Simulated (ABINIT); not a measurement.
# MgO2 (Pa-3) in ABINIT: settings compared

The runs below take MgO2 through single point, with PBE, PBEsol.

Program: ABINIT 10.8.3 (patched build). These are calculated values, not measurements. Logs are shortened: lines on timing, memory, paths and dates and some standing lists are left out, and cuts for length are marked. The log counts tension as positive stress, the text compression.

### 1 Starting point

The structure is cubic, space group Pa-3 (No. 205). Conventional cell: a = 4.829 Å, b = 4.829 Å, c = 4.829 Å, α = 90.00°, β = 90.00°, γ = 90.00°. Around Mg (site symmetry -3) lie 6 O at 2.07 Å. O (site symmetry 3) has 1 O at 1.50 Å as nearest neighbours.

The cell is a database's computed one.

### 2 Single point, PBE

The input, run.abi:

```
# Pseudopotentials
pp_dirpath "./"
pseudos "Mg.GGA_PBE-JTH.xml, O.GGA_PBE-JTH.xml"

# Structure
acell 4.82861247 4.82861247 4.82861247 Angstrom
rprim
     1.0000000000     0.0000000000     0.0000000000
     0.0000000000     1.0000000000     0.0000000000
     0.0000000000     0.0000000000     1.0000000000
ntypat 2
znucl 12 8
natom 12
typat 1 1 1 1 2 2 2 2 2 2 2 2
xred
     0.0000000000     0.0000000000     0.0000000000
     0.5000000000     0.0000000000     0.5000000000
     0.5000000000     0.5000000000     0.0000000000
     0.0000000000     0.5000000000     0.5000000000
     0.5894244400     0.9105755600     0.0894244400
     0.9105755600     0.0894244400     0.5894244400
     0.0894244400     0.5894244400     0.9105755600
     0.4105755600     0.4105755600     0.4105755600
     0.5894244400     0.5894244400     0.5894244400
     0.9105755600     0.4105755600     0.0894244400
     0.0894244400     0.9105755600     0.4105755600
     0.4105755600     0.0894244400     0.9105755600

# Plane-wave basis
ecut 23.0
pawecutdg 45.0

# k points
kptopt 1
ngkpt 5 5 5
nshiftk 1
shiftk 0.0 0.0 0.0

# Exchange and correlation
ixc 11

# Bands and occupations
nband 53
occopt 3
tsmear 0.05 eV

# SCF cycle
nstep 100
tolvrs 1.0e-9

# Output
iomode 3
prtwf 0
prteig 0
prtebands 0
prtden 1
prtvha 1
prtvclmb 1
prtpot 1
```

Potentials or basis: JTH PAW PBE v2.0.

Run with:

```console
$ abinit run.abi > log 2>&1
```

run.abo:

```text
.Version 10.8.3 of ABINIT
 Symmetries : space group Pa -3 (#205); Bravais cP (primitive cubic)
================================================================================
 Values of the parameters that define the memory need of the present run
     intxc =       0    ionmov =       0      iscf =      17    lmnmax =       8
     lnmax =       4     mgfft =      40  mpssoang =       2    mqgrid =    3001
     natom =      12  nloc_mem =       2    nspden =       1   nspinor =       1
    nsppol =       1      nsym =      24    n1xccc =       1    ntypat =       2
    occopt =       3   xclevel =       2
       mpw =        4016          nfft =       64000          nkpt =          11
 PAW method is used; the additional fine FFT grid is defined by:
   mgfftf=        60    nfftf =    216000
================================================================================
================================================================================

--------------------------------------------------------------------------------
------------- Echo of variables that govern the present computation ------------
--------------------------------------------------------------------------------
 -outvars: echo values of preprocessed input variables --------
            acell      9.1247551364E+00  9.1247551364E+00  9.1247551364E+00 Bohr
              amu      2.43050000E+01  1.59994000E+01
             ecut      2.30000000E+01 Hartree
              ixc          11
         kptrlatt        5    0    0      0    5    0      0    0    5
          kptrlen      4.56237757E+01
            natom          12
            nband          53
            ngfft          40      40      40
          ngfftdg          60      60      60
             nkpt          11
            nstep         100
             nsym          24
           ntypat           2
           occopt           3
        pawecutdg      4.50000000E+01 Hartree
         pawxcdev           0
        prtebands           0
           prteig           0
           prtpot           1
         prtvclmb           1
           prtvha           1
            prtwf           0
          spgroup         205
           tolvrs      1.00000000E-09
           tsmear      1.83746611E-03 Hartree
            typat      1  1  1  1  2  2  2  2  2  2  2  2
           useylm           1
           xangst      0.0000000000E+00  0.0000000000E+00  0.0000000000E+00
                       2.4143062350E+00  0.0000000000E+00  2.4143062350E+00
                       2.4143062350E+00  2.4143062350E+00  0.0000000000E+00
                       0.0000000000E+00  2.4143062350E+00  2.4143062350E+00
                       2.8461022011E+00  4.3968165039E+00  4.3179596611E-01
                       4.3968165039E+00  4.3179596611E-01  2.8461022011E+00
                       4.3179596611E-01  2.8461022011E+00  4.3968165039E+00
                       1.9825102689E+00  1.9825102689E+00  1.9825102689E+00
                       2.8461022011E+00  2.8461022011E+00  2.8461022011E+00
                       4.3968165039E+00  1.9825102689E+00  4.3179596611E-01
                       4.3179596611E-01  4.3968165039E+00  1.9825102689E+00
                       1.9825102689E+00  4.3179596611E-01  4.3968165039E+00
            xcart      0.0000000000E+00  0.0000000000E+00  0.0000000000E+00
                       4.5623775682E+00  0.0000000000E+00  4.5623775682E+00
                       4.5623775682E+00  4.5623775682E+00  0.0000000000E+00
                       0.0000000000E+00  4.5623775682E+00  4.5623775682E+00
                       5.3783536864E+00  8.3087790182E+00  8.1597611821E-01
                       8.3087790182E+00  8.1597611821E-01  5.3783536864E+00
                       8.1597611821E-01  5.3783536864E+00  8.3087790182E+00
                       3.7464014500E+00  3.7464014500E+00  3.7464014500E+00
                       5.3783536864E+00  5.3783536864E+00  5.3783536864E+00
                       8.3087790182E+00  3.7464014500E+00  8.1597611821E-01
                       8.1597611821E-01  8.3087790182E+00  3.7464014500E+00
                       3.7464014500E+00  8.1597611821E-01  8.3087790182E+00
             xred      0.0000000000E+00  0.0000000000E+00  0.0000000000E+00
                       5.0000000000E-01  0.0000000000E+00  5.0000000000E-01
                       5.0000000000E-01  5.0000000000E-01  0.0000000000E+00
                       0.0000000000E+00  5.0000000000E-01  5.0000000000E-01
[... 217 lines left out ...]
   12      0.00167237329105    -0.00167237329105     0.00167237329105
 frms,max,avg= 1.3654871E-03 1.6723733E-03   0.000E+00  0.000E+00  0.000E+00 h/b

 cartesian forces (eV/Angstrom) at end:
    1      0.00000000000000    -0.00000000000000    -0.00000000000000
    2      0.00000000000000    -0.00000000000000    -0.00000000000000
    3      0.00000000000000    -0.00000000000000    -0.00000000000000
    4      0.00000000000000    -0.00000000000000    -0.00000000000000
    5     -0.08599689227647     0.08599689227647    -0.08599689227647
    6      0.08599689227647    -0.08599689227647    -0.08599689227647
    7     -0.08599689227647    -0.08599689227647     0.08599689227647
    8      0.08599689227647     0.08599689227647     0.08599689227647
    9     -0.08599689227647    -0.08599689227647    -0.08599689227647
   10      0.08599689227647     0.08599689227647    -0.08599689227647
   11     -0.08599689227647     0.08599689227647     0.08599689227647
   12      0.08599689227647    -0.08599689227647     0.08599689227647
 frms,max,avg= 7.0216169E-02 8.5996892E-02   0.000E+00  0.000E+00  0.000E+00 e/A
 length scales=  9.124755136443  9.124755136443  9.124755136443 bohr
              =  4.828612470000  4.828612470000  4.828612470000 angstroms
 Fermi (or HOMO) energy (hartree) =   0.25997   Average Vxc (hartree)=  -0.38832
 Eigenvalues (hartree) for nkpt=  11  k points:
 kpt#   1, nband= 53, wtk=  0.00800, kpt=  0.0000  0.0000  0.0000 (reduced coord)
  -2.49856   -2.49850   -2.49850   -2.49850   -1.27750   -1.27750   -1.27750   -1.27722
  -1.27704   -1.27704   -1.27704   -1.27695   -1.27695   -1.27672   -1.27672   -1.27672
  -0.60579   -0.57644   -0.57644   -0.57644   -0.37065   -0.37065   -0.37065   -0.35522
  -0.04488   -0.03119   -0.03119   -0.03119   -0.01783   -0.01783   -0.01783    0.01542
   0.01542    0.05226    0.05226    0.05226    0.09925    0.09925    0.09925    0.15256
   0.15256    0.15256    0.17051    0.17051    0.33894    0.33940    0.33940    0.33940
   0.41246    0.57506    0.57506    0.57506    0.60474
      occupation numbers for kpt#   1
   2.00000    2.00000    2.00000    2.00000    2.00000    2.00000    2.00000    2.00000
   2.00000    2.00000    2.00000    2.00000    2.00000    2.00000    2.00000    2.00000
   2.00000    2.00000    2.00000    2.00000    2.00000    2.00000    2.00000    2.00000
   2.00000    2.00000    2.00000    2.00000    2.00000    2.00000    2.00000    2.00000
   2.00000    2.00000    2.00000    2.00000    2.00000    2.00000    2.00000    2.00000
   2.00000    2.00000    2.00000    2.00000    0.00000    0.00000    0.00000    0.00000
   0.00000    0.00000    0.00000    0.00000    0.00000
 prteigrs : prtvol=0 or 1, do not print more k-points.

--- !EnergyTerms
iteration_state     : {dtset: 1, }
comment             : Components of total free energy in Hartree
kinetic             :  7.51786444382111E+01
hartree             :  7.82149312383496E+01
xc                  : -2.87075785035379E+01
Ewald energy        : -2.32165855844325E+02
psp_core            :  9.62947371158081E+00
local_psp           : -2.58242202915268E+02
PAW spherical_terms : -2.75251896895709E+01
internal            : -3.83617777564560E+02
'-kT*entropy'       :  6.89298946591959E-15
total_energy        : -3.83617777564560E+02
total_energy_eV     : -1.04387715161341E+04
...

--- !EnergyTermsDC
iteration_state     : {dtset: 1, }
comment             : '"Double-counting" decomposition of free energy'
band_energy         : -5.59889614154939E+01
Ewald energy        : -2.32165855844325E+02
psp_core            :  9.62947371158081E+00
xc_dc               : -6.96447914122629E+01
PAW spherical_terms : -3.54476550940258E+01
internal            : -3.83617790054527E+02
'-kT*entropy'       :  6.89298946591959E-15
total_energy_dc     : -3.83617790054527E+02
total_energy_dc_eV  : -1.04387718560034E+04
...

--- !EnergyTermsWithPAWCore
iteration_state     : {dtset: 1, }
comment             : 'Components of total free energy, including PAW core contributions'
Total energy        : -1.40355260559196E+03
Total energy DC     : -1.40355261808193E+03
Total energy (eV)   : -3.81926120673160E+04
Total energy DC (eV): -3.81926124071853E+04
...

 Cartesian components of stress tensor (hartree/bohr^3)
  sigma(1 1)= -1.83031653E-04  sigma(3 2)=  0.00000000E+00
  sigma(2 2)= -1.83031653E-04  sigma(3 1)=  0.00000000E+00
  sigma(3 3)= -1.83031653E-04  sigma(2 1)=  0.00000000E+00

-Cartesian components of stress tensor (GPa)         [Pressure=  5.3850E+00 GPa]
- sigma(1 1)= -5.38497716E+00  sigma(3 2)=  0.00000000E+00
- sigma(2 2)= -5.38497716E+00  sigma(3 1)=  0.00000000E+00
- sigma(3 3)= -5.38497716E+00  sigma(2 1)=  0.00000000E+00

== END DATASET(S) ==============================================================
================================================================================

 -outvars: echo values of variables after computation  --------
            acell      9.1247551364E+00  9.1247551364E+00  9.1247551364E+00 Bohr
           etotal     -3.8361779005E+02
            fcart      7.2280144832E-20 -1.8070036208E-20 -0.0000000000E+00
                       7.2280144832E-20 -1.8070036208E-20 -0.0000000000E+00
                       7.2280144832E-20 -1.8070036208E-20 -0.0000000000E+00
                       7.2280144832E-20 -1.8070036208E-20 -0.0000000000E+00
                      -1.6723732911E-03  1.6723732911E-03 -1.6723732911E-03
                       1.6723732911E-03 -1.6723732911E-03 -1.6723732911E-03
                      -1.6723732911E-03 -1.6723732911E-03  1.6723732911E-03
                       1.6723732911E-03  1.6723732911E-03  1.6723732911E-03
                      -1.6723732911E-03 -1.6723732911E-03 -1.6723732911E-03
                       1.6723732911E-03  1.6723732911E-03 -1.6723732911E-03
                      -1.6723732911E-03  1.6723732911E-03  1.6723732911E-03
                       1.6723732911E-03 -1.6723732911E-03  1.6723732911E-03
           strten     -1.8303165332E-04 -1.8303165332E-04 -1.8303165332E-04
                       0.0000000000E+00  0.0000000000E+00  0.0000000000E+00
           xangst      0.0000000000E+00  0.0000000000E+00  0.0000000000E+00
                       2.4143062350E+00  0.0000000000E+00  2.4143062350E+00
                       2.4143062350E+00  2.4143062350E+00  0.0000000000E+00
                       0.0000000000E+00  2.4143062350E+00  2.4143062350E+00
                       2.8461022011E+00  4.3968165039E+00  4.3179596611E-01
                       4.3968165039E+00  4.3179596611E-01  2.8461022011E+00
                       4.3179596611E-01  2.8461022011E+00  4.3968165039E+00
                       1.9825102689E+00  1.9825102689E+00  1.9825102689E+00
                       2.8461022011E+00  2.8461022011E+00  2.8461022011E+00
                       4.3968165039E+00  1.9825102689E+00  4.3179596611E-01
                       4.3179596611E-01  4.3968165039E+00  1.9825102689E+00
                       1.9825102689E+00  4.3179596611E-01  4.3968165039E+00
             xred      0.0000000000E+00  0.0000000000E+00  0.0000000000E+00
                       5.0000000000E-01  0.0000000000E+00  5.0000000000E-01
                       5.0000000000E-01  5.0000000000E-01  0.0000000000E+00
                       0.0000000000E+00  5.0000000000E-01  5.0000000000E-01
                       5.8942444000E-01  9.1057556000E-01  8.9424440000E-02
                       9.1057556000E-01  8.9424440000E-02  5.8942444000E-01
                       8.9424440000E-02  5.8942444000E-01  9.1057556000E-01
                       4.1057556000E-01  4.1057556000E-01  4.1057556000E-01
                       5.8942444000E-01  5.8942444000E-01  5.8942444000E-01
                       9.1057556000E-01  4.1057556000E-01  8.9424440000E-02
                       8.9424440000E-02  9.1057556000E-01  4.1057556000E-01
                       4.1057556000E-01  8.9424440000E-02  9.1057556000E-01
 Calculation completed.
```

It took 2 min on 1 thread of Arm Neoverse V1, shared host; peak memory 0.24 GiB.

Results:

| Property | Result |
| --- | --- |
| Free energy | -10438.7719 eV |
| Pressure | 5.4 GPa |
| Largest force | 0.149 eV/Å |
| Band gap on the k mesh | 3.97 eV, indirect (least direct gap 4.07 eV) |

Forces in eV/Å, atoms in the order of the input:
```
Mg   0.000  0.000  0.000
Mg   0.000  0.000  0.000
Mg   0.000  0.000  0.000
Mg   0.000  0.000  0.000
O   -0.086  0.086 -0.086
O    0.086 -0.086 -0.086
O   -0.086 -0.086  0.086
O    0.086  0.086  0.086
O   -0.086 -0.086 -0.086
O    0.086  0.086 -0.086
O   -0.086  0.086  0.086
O    0.086 -0.086  0.086
```

Caveat: an odd mesh through Γ misses points on the zone boundary, where band edges often lie; the atomic spheres overlap.

[end of part 1 of 2]
